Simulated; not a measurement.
# NbN: relaxing cell and atoms

Wanted: the geometry at rest of NbN (a crystal from a database, its volume scaled a little), relaxing cell and atoms, and its electronic structure there.

Method: DFT, PBE, spin-orbit coupling, plane waves, PAW.

### Step 1. The structure

It takes space group P-6m2 (No. 187, hexagonal). The conventional cell has a = 2.933 Å, b = 2.933 Å, c = 2.783 Å, α = 90.00°, β = 90.00°, γ = 120.00°. Nb (site symmetry -6m2) has 6 N at 2.19 Å as nearest neighbours. Around N (site symmetry -6m2) lie 6 Nb at 2.19 Å.

In its conventional cell, by symmetry (the run takes the cell typed in the input):

```cif
data_structure
_symmetry_space_group_name_H-M 'P-6m2'
_symmetry_Int_Tables_number 187
_cell_length_a 2.9331
_cell_length_b 2.9331
_cell_length_c 2.7835
_cell_angle_alpha 90.000
_cell_angle_beta 90.000
_cell_angle_gamma 120.000
_cell_volume 20.74
loop_
_atom_site_label
_atom_site_type_symbol
_atom_site_symmetry_multiplicity
_atom_site_Wyckoff_symbol
_atom_site_fract_x
_atom_site_fract_y
_atom_site_fract_z
_atom_site_occupancy
Nb1 Nb 1 f 0.66667 0.33333 0.50000 1
N1 N 1 a 0.00000 0.00000 0.00000 1
```

The first density is read from a saved solution for the starting cell.

### Step 2. The relaxation

input.yaml

```yaml
crystal:
  lattice:
    - [1.466568, 2.540166, 0.0]
    - [-1.466568, 2.540166, 0.0]
    - [0.0, 0.0, 2.783486]
  atoms:
    - { symbol: Nb, position: [0.3333, 0.3334, 0.5], spin: 1, spin_axis: [0.0, 0.0, 1.0] }
    - { symbol: "N", position: [0.0, 0.0, 0.0] }
  symmetry: { tolerance: 0.0003 }
kpoints:
  mp_grid: { grid: [7, 7, 7], shift: [0, 0, 0] }
magnetization:
  noncollinear: true
  spin_orbit: true
scf:
  occupations: { method: gaussian, width: 0.2567 }
  lower_state_search: "off"
hamiltonian:
  pseudopotentials: { kind: paw_fr }
  xc: pbe
basis:
  ecutwfc: 420
  fft_grid_basis: typed
relax:
  max_steps: 60
  cell: { p_target: 0.0 }
output:
  forces: true
  stress: true
  eigenvalues: true
  bader: true
  populations: true
  elf: true
  write_potential: true
  volumetric_format: npy
  dos:
    e_range: [-12, 8]
    de: 0.05
    projected: { site_lists: { "N": ["N"], Nb: [Nb] } }
    method: { smearing: { sigma: 0.1, scheme: gaussian } }
checkpoint:
  read: saved_state
```

Started as:

```bash
$ dft run input.yaml --threads 2 --pin off --max-ram 3584MiB --backend cpu --events-out ev --progress --plain --runs-dir out
```

Log:

```text
Warning: the atoms were moved onto the symmetric positions of the space group found under crystal.symmetry.tolerance 3.0e-4 (fractional; no operation is sought that the atoms, as they stand in a round, miss by more than twice it, and no atom is moved by as much as it), and the run uses the moved positions. Before a round's move an operation carried an atom to 1.47e-4 Å from where it should land, the largest such distance. Atom 0 (counting from 0) moved farthest, by 1.69e-4 Å; the longest move in fractions of the cell, of whichever atom, is 0.24 of the tolerance, in 1 round. To run the atoms as typed, lower crystal.symmetry.tolerance until the operations that they miss are no longer found, or set crystal.symmetry.detect: false (a key that needs symmetry detection or time reversal refuses this as the deck is read). The positions used, in the order of the run's atom list: position: [0.3333333333333333, 0.33333333333333337, 0.5]; position: [-1.8502587699822937e-17, 2.3127387591831416e-17, 0.0]; The lattice was moved too: crystal.lattice misses the space group found at crystal.symmetry.tolerance 3.0e-4 in a digit that the deck types, which is why this is a warning: making the lattice exact moves one of its numbers by a whole unit of that number's last typed decimal, or more. The operation that it misses by the most changes a squared length by the fraction 2.92e-6. The run uses the lattice that is a stretch of the typed one, with no rotation, onto the one that keeps every operation to a double's rounding (on a very oblique basis the stretch itself rounds by more); the deck's lattice vector that moved farthest moved by 2.48e-6 Å. To run the lattice as typed, set crystal.symmetry.tolerance under 2.92e-6, the least fraction by which an operation that the lattice misses changes a squared length (the same key also sets how far an atom may lie from its image, so lowering it can lose operations that the atoms keep only within it), or set crystal.symmetry.detect: false, as for the atoms. crystal.lattice made exact, in Å and degrees: [[1.4665667619436902, 2.540168144378242, 0.0], [-1.4665667619436902, 2.540168144378242, 0.0], [0.0, 0.0, 2.783486]]. Pasted over the deck's crystal.lattice, beside positions in fractional coordinates, it runs the same cell (given as lengths and angles, that cell in the form's own orientation, a rigid turn of the misfit's size from the one run here, for which a checkpoint.post_process_only pass over this run's state can be refused: where this run relaxes nothing, give such a pass this deck's own crystal.lattice, as typed; behind a relaxation, as crystal.lattice, the state's own cell, identity.cell in its checkpoint.json), and a matrix so pasted ends this notice, except on a very skew basis of the lattice, where the rounding of the pasted numbers themselves can read as a misfit: the cell is then moved again, and that move is told again. The lattice as run is in this notice's lattice.as_run_ang field (Run.prep()["deck_notices"] in Python, the deck_notice line of an events file, deck_notices of dft run --dry-run=json, or deck_notices in record.json in the deck's checkpoint.write directory).
Warning: checkpoint.read: basis.xc_grid differs: saved 1, current 2 (points along each axis for each point of the dense box; where the key is left out runs that use forces, runs that use the stress, dielectric runs by a finite field, finite-displacement phonons, runs of phonons.displacement_patterns under a GGA or a meta-GGA, phonons by method: dfpt, dielectric runs by the response, runs on support functions, runs on PAW files under a meta-GGA or a hybrid on one, runs at kind: all_electron or under a hybrid on a GGA, runs under a text's formulas of a gradient, and runs on PAW files that evaluate rPW86 or Becke's exchange or LYP's correlation can take a finer level, which can go by the root key accuracy; a number is taken as typed: the saved number, typed, holds this deck to the state's level, where the deck is accepted there); the SCF iterates at this deck's level from the saved density; a trajectory continued from that state goes on on another energy surface; basis.xc_grid: 1, typed and accepted, keeps it on the saved one
Warning: RAYON_NUM_THREADS=2 ignored (pool sized by the plan → 2); use --threads N
Engine: dft, aarch64-unknown-linux-gnu
Pseudopotentials: kind: paw_fr
Pseudopotential: Nb, paw_fr, valence charge 13, recommended cutoff 420 eV (normal), Nb.paw#standard-fr
Pseudopotential: N, paw_fr, valence charge 5, recommended cutoff 420 eV (normal), N.paw#standard-fr
Functional definition: PBE
  parameter kappa = 0.804
  parameter beta = 0.06672455060314922
  exchange = pbe_x(kappa = kappa, mu = beta*pi^2/3)
  correlation = pbe_c(beta = beta)
Crystal: 2 atoms, lattice volume = 20.739 Å³
Basis set: ecut = 420 eV, 405 PW (Γ), exchange–correlation on 40×40×40 points (8 copies of the dense FFT grid, shifted against one another)
Bands: 26, of which v1, the nominal top of the filled ones, is band 18 counted from 1 (17 counted from 0)
Symmetry: 6 space group operations + 6 with time reversal
Magnetic group: BNS 187.213 (UNI 1443), of the structure as read, at distance tolerance 8.2e-4 Å
k-points: 48 of 343 (time reversal used)
Projection manifold: j_resolved (fully-relativistic pseudo-atomic orbitals)
Non-local potential: Nb, projectors of the file, l = 0: 3, l = 1: 4, l = 2: 4, l = 3: 2
Non-local potential: N, projectors of the file, l = 0: 2, l = 1: 4, l = 2: 2
PAW form: soft (Blöchl's): semilocal exchange-correlation on the pseudo side does not see the compensation charge
PAW one-centre angular grid: Nb, 590 points (default); XC on 64 Gauss nodes
PAW one-centre angular grid: N, 110 points (default); XC on 64 Gauss nodes
Initial density: read from a saved state, or passed on in memory by an earlier SCF of this step, an earlier step, the calling program or the single point that the run made first
Starting moments: Σ|m| = 1 μB on 1 of 2 sites; this step starts from the density that it was given
Initial wavefunctions: pseudopotential atomic-orbital guess
Functional: x = pbe(κ = 0.804, μ = 0.2195149727645171), c = pbe(β = 0.06672455060314922)
iter 1 solved again at ethr=1.97e-6 eV; its pass at ethr=3.10e-3 eV (dr2=3.54e-4 eV) is discarded
SCF iter   1: F=—  HF=-4939.470742 eV  |F-HF|=—  |Δ(HF+E_count)|=         —  Δρ=4.26e-3  dr2=2.83e-4  dr2_m=4.30e-5  ethr=1.97e-6  |M|=1.24e-4 ∫|m|=6.43e-4 μB  |m|>n=0.0e0 m-floor=0.0e0 τ_xc=8.9e-8 mc-row=0.0e0  β_m=0.30  ⟨swp⟩=2.8  Hψ=8960  notcnv=0
preconditioner: auto → none  [metal: Δε(μ)=0.192 eV  Ē_g=10.433 eV  σ=0.257 eV  W_gap=0.36  n_scr=8 (ndim 8)  ℏωp=25.8 eV  f_vac=0.000  D(μ)=0.31/eV (n_scr^D=0)]
SCF iter   2: F=—  HF=-4939.471960 eV  |F-HF|=—  |Δ(HF+E_count)|=   1.22e-3  Δρ=2.99e-3  dr2=1.32e-4  dr2_m=2.15e-5  ethr=1.57e-6  |M|=8.34e-5 ∫|m|=4.60e-4 μB  |m|>n=0.0e0 m-floor=0.0e0 τ_xc=5.3e-8 mc-row=0.0e0  β_m=0.30  ⟨swp⟩=1.0  Hψ=1248  notcnv=0
SCF iter   3: F=—  HF=-4939.473090 eV  |F-HF|=—  |Δ(HF+E_count)|=   1.13e-3  Δρ=5.66e-4  dr2=6.28e-6  dr2_m=1.07e-5  ethr=7.32e-7  |M|=4.88e-5 ∫|m|=3.25e-4 μB  |m|>n=0.0e0 m-floor=0.0e0 τ_xc=3.2e-8 mc-row=0.0e0  β_m=0.30  ⟨swp⟩=2.7  Hψ=1998  notcnv=0
SCF iter   4: F=—  HF=-4939.473154 eV  |F-HF|=—  |Δ(HF+E_count)|=   6.45e-5  Δρ=3.35e-4  dr2=7.22e-7  dr2_m=5.34e-6  ethr=3.49e-8  |M|=3.57e-5 ∫|m|=2.37e-4 μB  |m|>n=0.0e0 m-floor=0.0e0 τ_xc=1.8e-8 mc-row=0.0e0  β_m=0.30  ⟨swp⟩=2.0  Hψ=1937  notcnv=0
SCF iter   5: F=—  HF=-4939.473166 eV  |F-HF|=—  |Δ(HF+E_count)|=   1.21e-5  Δρ=2.37e-4  dr2=2.50e-8  dr2_m=2.67e-6  ethr=5.56e-10  |M|=2.74e-5 ∫|m|=1.74e-4 μB  |m|>n=0.0e0 m-floor=0.0e0 τ_xc=1.0e-8 mc-row=0.0e0  β_m=0.30  ⟨swp⟩=9.2  Hψ=8183  notcnv=0
SCF iter   6: F=—  HF=-4939.473172 eV  |F-HF|=—  |Δ(HF+E_count)|=   5.65e-6  Δρ=1.68e-4  dr2=1.04e-8  dr2_m=1.34e-6  ethr=1.39e-10  |M|=2.14e-5 ∫|m|=1.29e-4 μB  |m|>n=0.0e0 m-floor=0.0e0 τ_xc=6.0e-9 mc-row=0.0e0  β_m=0.30  ⟨swp⟩=8.9  Hψ=7567  notcnv=0
SCF iter   7: F=—  HF=-4939.473175 eV  |F-HF|=—  |Δ(HF+E_count)|=   2.90e-6  Δρ=1.19e-4  dr2=1.39e-10  dr2_m=6.69e-7  ethr=5.78e-11  |M|=1.68e-5 ∫|m|=9.58e-5 μB  |m|>n=0.0e0 m-floor=0.0e0 τ_xc=3.4e-9 mc-row=0.0e0  β_m=0.30  ⟨swp⟩=8.1  Hψ=7304  notcnv=0
Mixer restart at iter 7: flushing history
spin-set hold released at iteration 7 (site moments contracting): the magnetisation degrees of freedom join the quasi-Newton model from the next iteration; the mixer history was flushed
SCF iter   8: F=—  HF=-4939.473176 eV  |F-HF|=—  |Δ(HF+E_count)|=   1.48e-6  Δρ=8.40e-5  dr2=5.46e-11  dr2_m=3.35e-7  ethr=1.00e-12  |M|=1.32e-5 ∫|m|=7.14e-5 μB  |m|>n=0.0e0 m-floor=0.0e0 τ_xc=1.9e-9 mc-row=0.0e0  β_m=0.65  ⟨swp⟩=8.0  Hψ=7172  notcnv=0
iter 9 did not close the SCF: its close was put off for a magnetic moment that had not settled (scf_convergence_deferred on its scf_iter line)
SCF iter   9: F=-4939.473178 eV  HF=-4939.473178 eV  |F-HF|=4.68e-10  |Δ(HF+E_count)|=   1.55e-6  Δρ=1.90e-6  dr2=5.22e-12  dr2_m=1.71e-10  ethr=1.00e-12  |M|=2.61e-6 ∫|m|=8.65e-6 μB  |m|>n=0.0e0 m-floor=0.0e0 τ_xc=2.4e-13 mc-row=0.0e0  β_m=0.82  ⟨swp⟩=8.9  Hψ=7673  notcnv=0
iter 10 did not close the SCF: its close was put off for a magnetic moment that had not settled (scf_convergence_deferred on its scf_iter line)
SCF iter  10: F=-4939.473178 eV  HF=-4939.473178 eV  |F-HF|=2.55e-11  |Δ(HF+E_count)|=  5.20e-10  Δρ=6.34e-7  dr2=2.19e-11  dr2_m=1.91e-11  ethr=1.00e-12  |M|=1.17e-6 ∫|m|=3.75e-6 μB  |m|>n=0.0e0 m-floor=0.0e0 τ_xc=4.0e-14 mc-row=0.0e0  β_m=0.91  ⟨swp⟩=4.0  Hψ=5462  notcnv=0
SCF iter  11: F=-4939.473178 eV  HF=-4939.473178 eV  |F-HF|=1.54e-10  |Δ(HF+E_count)|=  8.91e-11  Δρ=8.67e-7  dr2=1.77e-10  dr2_m=1.62e-12  ethr=1.00e-12  |M|=4.00e-7 ∫|m|=1.28e-6 μB  |m|>n=0.0e0 m-floor=0.0e0 τ_xc=4.4e-15 mc-row=0.0e0  ⟨swp⟩=4.0  Hψ=5187  notcnv=0
WARN: the starting moments were not kept: the SCF closed with an absolute magnetisation of 1.2e-6 μB, where they sum to 1 μB in size (1 site). That is at most 0.1 of that sum. Measured as dr2_m measures the in/out step, that magnetisation stands 3.8e-13 eV from none, at or under the dr2_threshold of 1.0e-7 eV: it is no larger than a step whose dr2_m would equal this threshold. The system may hold no moment; this SCF shows only that its start led to no more than that. This SCF took its magnetisation from a saved state (the deck's checkpoint.read, a session's seed or a resume), or from the single point or search that the run made first, and not from the starting moments. Where the run's atoms have moved since that state, how it is taken is a key of its own (checkpoint.density_extrapolation: follow_atoms, where typed, takes the whole of its magnetisation to them with its atoms, but for some exceptions; the density_extrapolation keyword of a session's seed is the same key). To be rid of a resumed run's state, run its deck in a fresh run directory. To be rid of the state of a single point that the run made first, give starting moments in the input or, where a deck that gives them still makes one, type scf.lower_state_search: off. To try another start, run it without that state.
SCF 1 converged in 11 iterations: F = -4939.473178 eV  dr2 = 1.77e-10
relax step   1: F+E_penalty+E_count = -4939.47317776 eV  Δ(F+E_penalty+E_count) = +0.000e0 eV  max|allowed force component| = 4.742e-17 eV/Å  Δτ_max = 0.0000 Å  P = +20.223 GPa  Ω = 20.739 Å³  (11 SCF iters, dr2 threshold 1.00e-7 eV, accepted)
Crystal: 2 atoms, lattice volume = 22.006 Å³
Projection manifold: j_resolved (fully-relativistic pseudo-atomic orbitals)
Initial density: handed on by an earlier stage of this run
Initial wavefunctions: those handed on with the density
iter 1 solved again at ethr=2.28e-4 eV; its pass at ethr=3.10e-3 eV (dr2=4.11e-2 eV) is discarded
SCF iter   1: F=—  HF=-4939.558094 eV  |F-HF|=—  |Δ(HF+E_count)|=         —  Δρ=1.37e-2  dr2=4.18e-2  dr2_m=8.57e-4  ethr=2.28e-4  |M|=1.97e-3 ∫|m|=1.15e-2 μB  |m|>n=0.0e0 m-floor=0.0e0 τ_xc=1.2e-9 mc-row=0.0e0  β_m=0.30  ⟨swp⟩=1.0  Hψ=6442  notcnv=0
preconditioner: auto → none  [insulator: Δε(μ)=0.332 eV  Ē_g=9.817 eV  σ=0.257 eV  W_gap=0.63  n_scr=8 (ndim 8)  ℏωp=25.0 eV  f_vac=0.000  D(μ)=0.17/eV (n_scr^D=0)  ε∞_Penn≈7.5]
SCF iter   2: F=—  HF=-4939.549535 eV  |F-HF|=—  |Δ(HF+E_count)|=   8.56e-3  Δρ=5.05e-3  dr2=4.68e-3  dr2_m=4.51e-4  ethr=2.28e-4  |M|=1.43e-3 ∫|m|=9.04e-3 μB  |m|>n=0.0e0 m-floor=0.0e0 τ_xc=3.5e-7 mc-row=0.0e0  β_m=0.30  ⟨swp⟩=2.0  Hψ=1602  notcnv=0
SCF iter   3: F=—  HF=-4939.548858 eV  |F-HF|=—  |Δ(HF+E_count)|=   6.78e-4  Δρ=2.80e-3  dr2=1.07e-3  dr2_m=2.45e-4  ethr=2.60e-5  |M|=1.08e-3 ∫|m|=7.28e-3 μB  |m|>n=0.0e0 m-floor=0.0e0 τ_xc=3.8e-7 mc-row=0.0e0  β_m=0.41  ⟨swp⟩=2.6  Hψ=1782  notcnv=0
```

[end of part 1 of 2]

Timing: the run behind this (2 atoms in its input) took 45 s on 2 threads of Arm Neoverse V2. The host was shared, so the time is rough. The program was a development build.
